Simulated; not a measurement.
Si2Mo: field gradients against cell size

Reference cell: an entry of the Crystallography Open Database (COD) whose atoms were relaxed with PBE, the cell held.

```cif
data_structure
_symmetry_space_group_name_H-M 'P 1'
_symmetry_Int_Tables_number 1
_cell_length_a 4.5353
_cell_length_b 4.5353
_cell_length_c 4.5353
_cell_angle_alpha 138.684
_cell_angle_beta 138.684
_cell_angle_gamma 59.857
_cell_volume 40.25
loop_
_atom_site_label
_atom_site_type_symbol
_atom_site_fract_x
_atom_site_fract_y
_atom_site_fract_z
_atom_site_occupancy
Si1 Si 0.33493 0.33493 0.00000 1
Si2 Si 0.66507 0.66507 0.00000 1
Mo3 Mo 0.00000 0.00000 0.00000 1
```

Atom numbers follow the list; atoms alike are taken as one site, whose name carries the number of the first.

Level of theory: DFT, PBE, plane waves and PAW, scalar-relativistic, 420 eV cutoff, Γ-centred 20×20×20 k-points, Fermi–Dirac smearing 0.05 eV.

The cell is scaled uniformly, and the ions relax again at each size.

V_zz in 10²¹ V/m²:

```json
{"V/V₀": "0.94", "Si V_zz (η)": "-1.30 (0.00)", "Mo V_zz (η)": "-6.61 (0.00)"}
{"V/V₀": "0.96", "Si V_zz (η)": "-1.22 (0.00)", "Mo V_zz (η)": "-6.34 (0.00)"}
{"V/V₀": "1.00", "Si V_zz (η)": "-1.08 (0.00)", "Mo V_zz (η)": "-5.84 (0.00)"}
{"V/V₀": "1.02", "Si V_zz (η)": "-1.01 (0.00)", "Mo V_zz (η)": "-5.60 (0.00)"}
{"V/V₀": "1.06", "Si V_zz (η)": "-0.88 (0.00)", "Mo V_zz (η)": "-5.17 (0.00)"}
```

Problem. One more run gives Si -1.15 (0.00), Mo -6.09 (0.00). At which V/V₀ was it made?

Solution. V/V₀ = 0.98. Mo changes steadily, and interpolating it between the rows gives 0.980. Logarithmic slopes d ln|V_zz|/d ln V over the series: Si -3.2, Mo -2.0. Point charges on a uniformly scaled lattice would give −1; atoms that shift within the cell as it changes, and charge that moves in the bonds, make the difference.

With no gap above 0.1 eV, as in a metal, the gradients can converge slowly in k. Without spin–orbit coupling (the program notes it for Mo) the gradients can shift by some per cent, and by up to a factor of two, as the program warns.

Timing: 7 timed runs behind this (inputs of 3 atoms) took 45 to 62 s of wall time each (median 49 s), on one thread of Arm Neoverse V1. Launch command: `dft run input.yaml --threads 1 --pin off --max-ram 3072MiB --backend cpu --events-out ev --progress --plain --runs-dir out`. The hosts were shared with other jobs. The program was a development build.
